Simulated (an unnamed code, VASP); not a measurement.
**Rh: VASP and the unnamed code over several settings**

```
Rh
1.0
     0.00000    1.87220    1.87220
     1.87220    0.00000    1.87220
     1.87220    1.87220    0.00000
Rh
1
Direct
  0.00000 0.00000 0.00000
```

Single points on this cell with VASP 6.6.1 and the unnamed code. Each row is one pair of runs. Alike in all rows: k mesh: 12 × 12 × 12.

| level | spin | smearing | VASP's potentials, cutoff | unnamed code's potentials, cutoff | gap on the k mesh at the Fermi level (eV), VASP | gap on the k mesh at the Fermi level (eV), the unnamed code | pressure (GPa), VASP | pressure (GPa), the unnamed code |
| --- | --- | --- | --- | --- | --- | --- | --- | --- |
| r2SCAN | off | fermi-dirac, width 0.05 eV | VASP PAW PBE potentials, release 64 (Rh_pv), 520 eV | unnamed-code PAW, 500 eV | none | none | 15.3 | 13.8 |
| revPBE | off | fermi-dirac, width 0.05 eV | VASP PAW PBE potentials, release 64 (Rh_pv), 520 eV | PseudoDojo standard (PBEsol files), 1197 eV | none | none | 24.3 | 24.4 |
| RPBE | non-collinear, zero start, SOC | fermi-dirac, width 0.1 eV | VASP PAW PBE potentials, release 64 (Rh_pv), 520 eV | unnamed-code PAW, 420 eV | none | none | 26.5 | 26.1 |
| LDA | off | fermi-dirac, width 0.05 eV | VASP PAW LDA potentials, release 64 (Rh_pv), 520 eV | unnamed-code PAW, 420 eV | none | ? | 3.2 | ? |
| PBE | off | fermi-dirac, width 0.05 eV | VASP PAW PBE potentials, release 64 (Rh_pv), 520 eV | unnamed-code PAW, 420 eV | none | none | 20.7 | 20.6 |

Fill in what the unnamed code gave in row 4.

gap on the k mesh at the Fermi level (eV): none; pressure (GPa): 2.2.

A gap of «none» marks a metal or a gap that the smearing closes.

Caveats: the potentials were made for another functional, which shifts forces and pressure (some rows); so large a pressure means that the cell lies far from this level's equilibrium, or that cutoff or potentials fall short (VASP); the PAW data sets come from PBE, with cores solved anew for the run's functional, which leaves a small shift of forces and pressure (unnamed code).

Wall times: LDA single point in the unnamed code, 0.69 s on 2 threads; r2SCAN single point in the unnamed code, 1.2 s on 2 threads; RPBE single point with spin-orbit coupling in the unnamed code, 2.9 s on one thread. Between them, the runs used 1 to 2 threads of various AMD EPYC, Arm Neoverse and Intel Xeon processors. The times give a sense of scale, and aren't a controlled comparison. The hosts were shared, so the times are rough. The unnamed code was a development build.
